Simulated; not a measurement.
The system is TaSeS.

```xyz
3
Lattice="3.4333 0.0000 0.0000 -1.7167 2.9733 0.0000 0.0000 0.0000 6.3999" Properties=species:S:1:pos:R:3 pbc="T T T"
Ta    0.0000    0.0000    0.0678
Se    1.7167    0.9911    4.7610
S     0.0000    1.9822    1.5712
```

The cell comes from a database or a generator and needn't be the stable form of this composition.

- Program: an electronic-structure code
- Task: relaxation of cell and atoms
- Functional: LDA
- Potentials or basis: built-in PAW
- Cutoff: 420 eV (not typed: the program's choice for these potentials)
- k mesh: 9 × 9 × 4
- Occupations: fermi-dirac, width 0.05 eV
- Spin: no spin polarisation
- Hubbard terms: Ta d U = 8 eV

At the start: volume 21.78 Å³/atom.

Problem. How do energy, volume and symmetry change on relaxing?

Solution. It ends after 7 steps and the volume is 20.79 Å³/atom (-4.6 %); space group P3m1 (No. 156, to 0.05 Å).

Step by step:
```tsv
step	energy change (eV)	largest force (eV/Å)	volume (Å³)
1	0.0000	0.5337	65.33
2	-0.0027	0.9609	65.59
3	-0.0505	0.1322	63.47
4	-0.0551	0.0275	62.13
5	-0.0552	0.0135	62.32
6	-0.0552	0.0026	62.36
7	-0.0548	0.0026	62.36
```

Final structure:
```xyz
3
Lattice="3.4826 0.0000 0.0000 -1.7413 3.0160 0.0000 0.0000 0.0000 5.9372" Properties=species:S:1:pos:R:3 pbc="T T T"
Ta    0.0000    0.0000    0.0674
Se    1.7413    1.0053    4.3667
S     0.0000    2.0107    1.5031
```

Caveat: the plane-wave basis is chosen anew once the cell has moved, so the energies of steps on either side of that aren't comparable; U without spin polarisation on a metal has little footing; the PAW data sets come from PBE, with cores solved anew for the run's functional, which leaves a small shift of forces and pressure.

Time and hardware: the LDA+U cell relaxation behind this (3 atoms in its input) needed 34 s on 2 threads of Arm Neoverse V2, with a peak memory of 0.44 GiB. Command: `dft run input.yaml --threads 2 --pin off --max-ram 5632MiB --backend cpu --events-out ev --progress --plain --runs-dir out`. The host was shared with other jobs. The program was a development build.
